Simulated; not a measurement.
# SnS: equation of state with PBE

Crystal: SnS.

```xyz
4
Lattice="2.0740 -5.7400 0.0000 2.0740 5.7400 0.0000 0.0000 0.0000 4.1770" Properties=species:S:1:pos:R:3 pbc="T T T"
Sn    2.0740    4.3624    3.1327
Sn    2.0740   -4.3624    1.0442
S     2.0740    1.7335    3.1327
S     2.0740   -1.7335    1.0442
```

Measurements of this composition are mostly on another form, of space group No. 62.

```json
{
  "Program": "unnamed code",
  "Task": "equation of state",
  "Functional": "PBE",
  "Potentials or basis": "SPMS NC",
  "Cutoff": "544 eV",
  "Density cutoff": "2177 eV",
  "k mesh": "7 × 7 × 7",
  "Occupations": "fermi-dirac, width 0.05 eV",
  "Spin": "no spin polarisation"
}
```

The equilibrium volume is 24.29 Å³/atom. The bulk modulus at fixed shape and positions is 57 GPa. The pressure derivative of the bulk modulus is 4.3.

Energy against volume, from the lowest point:
```tsv
volume (Å³/atom)	energy (meV/atom)
23.371	6.61
23.869	1.32
24.366	0.00
24.863	2.24
25.360	7.69
25.858	16.00
26.355	26.88
```

All runs of the series together: 49 s on 2 threads of Arm Neoverse V1, on a shared host.

Caveat: the cell was scaled at fixed shape and fractional positions, which overstates the stiffness of a crystal with free parameters, most of all of layers and chains; the cell was measured hot, at 905 K.
